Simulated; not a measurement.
## HfTc across functionals

```yaml
crystal:
  lattice:
    - [3.27000, 0.00000, 0.00000]
    - [0.00000, 3.27000, 0.00000]
    - [0.00000, 0.00000, 3.27000]
  atoms:
    - { symbol: Hf, position: [0.00000, 0.00000, 0.00000] }
    - { symbol: Tc, position: [0.50000, 0.50000, 0.50000] }
```

Atom numbers follow the list: Hf1, Tc2.

The cell is COD entry 1523439, as deposited and not checked against the literature; nothing was relaxed.

Spin polarisation is left out, and whether a magnetic state lies lower isn't shown here.

No spin–orbit coupling, which matters for the heavy atoms here.

One fixed cell is solved with several functionals by all-electron LAPW, scalar-relativistically. A positive pressure means that the functional wants a larger cell.

Sampling and basis: a Γ-centred 13×13×13 k mesh, Fermi–Dirac smearing of 0.05 eV, basis error target 0.5 meV/atom, no spin polarisation.

```tsv
setting	P (GPa)	lowest level at Γ above −25 eV, from the valence-band top or, without a gap, the Fermi level (eV)
PBE	?	-10.93
LDA	?	-10.96
PBEsol	-7.38	-10.88
r²SCAN	-3.51	-11.14
```

Q: Give the missing entry: row "LDA", column "P (GPa)".

A: -12.19.

Q: Give the missing entry: row "PBE", column "P (GPa)".

A: -0.50.

Cost: 4 timed runs behind this (inputs of 2 atoms) needed 56 to 79 s of wall time each, on one thread of AMD EPYC 7R43 (Zen 3) or Arm Neoverse V1. Launch command: `dft run input.yaml --threads 1 --pin off --max-ram 2048MiB --backend cpu --events-out ev --progress --plain --runs-dir out`. The hosts were shared, so the times are rough. The program was a development build.
